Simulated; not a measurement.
Input and command of a calculation (plane waves; scalar-relativistic PAW potentials unless the input names others):

```yaml
crystal:
  lattice:
    - [1.6772755178, 1.030001063, 8.0998723528]
    - [-1.6772755178, 1.030001063, 8.0998723528]
    - [0.0, -1.7023608056, 8.0585143455]
  atoms:
    - { symbol: Hf, position: [0.7665101684, 0.7665101684, 0.8027692621] }
    - { symbol: Hf, position: [0.2334898316, 0.2334898316, 0.1972307379] }
    - { symbol: Hf, position: [0.0, 0.0, 0.0] }
    - { symbol: "N", position: [0.6154773909, 0.6154773909, 0.6057271192] }
    - { symbol: "N", position: [0.3845226091, 0.3845226091, 0.3942728808] }
basis:
  ecutwfc: "50 eV"
kpoints:
  mp_grid: { grid: [12, 12, 12] }
hamiltonian:
  xc: pbe
scf:
  occupations: { method: gaussian, width: 0.1 }
  max_iter: 75
output:
  forces: true
  eigenvalues: true
  stress: true
```

```bash
dft run input.yaml --threads 1 --pin off --max-ram 2560MiB --backend cpu --events-out ev --progress --plain --runs-dir out
```

Abridged log:
```
Basis set: ecut = 50 eV, 53 PW (Γ), FFT grids on a1−a3, a2−a3, a3, exchange–correlation on 24×24×40 points (8 copies of the dense FFT grid, shifted against one another)
Bands: 51, of which v1, the nominal top of the filled ones, is band 44 counted from 1 (43 counted from 0)
Symmetry: 4 space group operations
k-points: 476 of 1728
SCF iter   1: F=—  HF=-46427.156886 eV  |F-HF|=—  |Δ(HF+E_count)|=         —  Δρ=2.91e0  dr2=5.70e3  ethr=1.77e-3  ⟨swp⟩=1.0  Hψ=28213  notcnv=0
SCF iter   2: F=—  HF=-39342.422896 eV  |F-HF|=—  |Δ(HF+E_count)|=    7.08e3  Δρ=8.48e-1  dr2=1.05e3  ethr=1.77e-3  ⟨swp⟩=3.2  Hψ=63696  notcnv=0  defer=202
SCF iter   3: F=—  HF=-38842.261030 eV  |F-HF|=—  |Δ(HF+E_count)|=    5.00e2  Δρ=2.60e-1  dr2=8.78e1  ethr=1.77e-3  ⟨swp⟩=2.6  Hψ=46726  notcnv=0  defer=252
SCF iter   4: F=—  HF=-38797.448665 eV  |F-HF|=—  |Δ(HF+E_count)|=    4.48e1  Δρ=7.41e-2  dr2=2.59e1  ethr=1.77e-3  ⟨swp⟩=2.1  Hψ=40130  notcnv=0  defer=243
SCF iter   5: F=—  HF=-38793.536190 eV  |F-HF|=—  |Δ(HF+E_count)|=    3.91e0  Δρ=2.05e-2  dr2=4.91e-1  ethr=1.77e-3  ⟨swp⟩=1.7  Hψ=32303  notcnv=0  defer=224
SCF iter   6: F=—  HF=-38793.251942 eV  |F-HF|=—  |Δ(HF+E_count)|=   2.84e-1  Δρ=7.46e-3  dr2=1.79e-1  ethr=5.58e-4  ⟨swp⟩=1.3  Hψ=28059  notcnv=0  defer=227
SCF iter   7: F=—  HF=-38793.217575 eV  |F-HF|=—  |Δ(HF+E_count)|=   3.44e-2  Δρ=1.71e-3  dr2=2.87e-3  ethr=2.03e-4  ⟨swp⟩=1.6  Hψ=25097  notcnv=0  defer=227
SCF iter   8: F=—  HF=-38793.216080 eV  |F-HF|=—  |Δ(HF+E_count)|=   1.50e-3  Δρ=4.51e-4  dr2=2.24e-4  ethr=3.26e-6  ⟨swp⟩=2.0  Hψ=33921  notcnv=0  defer=224
SCF iter   9: F=—  HF=-38793.215983 eV  |F-HF|=—  |Δ(HF+E_count)|=   9.67e-5  Δρ=6.15e-5  dr2=6.42e-6  ethr=2.55e-7  ⟨swp⟩=2.0  Hψ=29685  notcnv=0  defer=224
SCF iter  10: F=—  HF=-38792.660147 eV  |F-HF|=—  |Δ(HF+E_count)|=   5.56e-1  Δρ=1.64e-4  dr2=3.87e-5  ethr=7.30e-9  ⟨swp⟩=3.3  Hψ=55068  notcnv=0  defer=233
SCF iter  11: F=—  HF=-38792.660142 eV  |F-HF|=—  |Δ(HF+E_count)|=   5.15e-6  Δρ=1.15e-4  dr2=1.85e-5  ethr=7.30e-9  ⟨swp⟩=1.7  Hψ=24428  notcnv=0  defer=231
SCF iter  12: F=—  HF=-38792.660137 eV  |F-HF|=—  |Δ(HF+E_count)|=   5.15e-6  Δρ=2.50e-5  dr2=8.40e-7  ethr=7.30e-9  ⟨swp⟩=2.0  Hψ=28689  notcnv=0  defer=231
SCF iter  13: F=-38792.660136 eV  HF=-38792.660136 eV  |F-HF|=5.06e-8  |Δ(HF+E_count)|=   2.50e-7  Δρ=6.27e-6  dr2=5.96e-8  ethr=1.14e-10  ⟨swp⟩=4.5  Hψ=82144  notcnv=0
SCF 1 converged in 13 iterations: F = -38792.660136 eV  dr2 = 5.96e-8
SCF converged after 13 iterations
Free energy (F): -38792.660136 eV
Harris-Foulkes:  -38792.660136 eV  (|F-HF|=5.06e-8)
Internal energy: -38792.649343 eV  (E = F + TS)
E sigma→0 (E₀):  -38792.654740 eV
Entropy (-TS):   -0.010793 eV (-2.159 meV/atom)
Fermi energy:    35.244874 eV
--- Forces (eV/Å), atoms counted from 1 ---
  atom   1  Hf     0.00000000    -3.59604166   -59.04239448
  atom   2  Hf     0.00000000     3.59604166    59.04239448
  atom   3  Hf     0.00000000     0.00000000     0.00000000
  atom   4  N      0.00000000     0.32089526    -3.17595872
  atom   5  N      0.00000000    -0.32089526     3.17595872
--- Stress (GPa, compression-positive) ---
   -18230.898866       0.000000       0.000000
        0.000000  -18289.667385      70.693310
        0.000000      70.693310  -18216.760848
  P = ⅓ Tr σ = -18245.7757 GPa (-182457.757 kbar)
```

Q: What is wrong with this input?

A: The fault is a cutoff far too low (basis.ecutwfc: 420 → "50 eV", the first being the value of the sound run). Setting it back cures it. The log, from which this was withheld above, says: «Warning: basis.ecutwfc = 50 eV is below the records' recommended 420 eV, and the density's cutoff is lower with it unless basis.ecutrho_ratio is high enough to keep the records' density cutoff: compare with a run at a higher cutoff» The run converged all the same, with an energy at zero smearing 1829.2 eV/atom above the reference's, pressure -18245.78 GPa, largest force 59.152 eV/Å, no gap on the mesh, so convergence alone doesn't show that an input is right. A reference run on usual settings, whose relaxation ended at this geometry, converged, and the end of its own relaxation has pressure -9.68 GPa, largest force 0.000 eV/Å, no gap on the mesh (its cell was held, or driven to that pressure on purpose).

It took 5.6 s on 1 thread of AMD EPYC 9R45 96-Core Processor (Zen 5), with other jobs on the host, peak memory 0.55 GiB.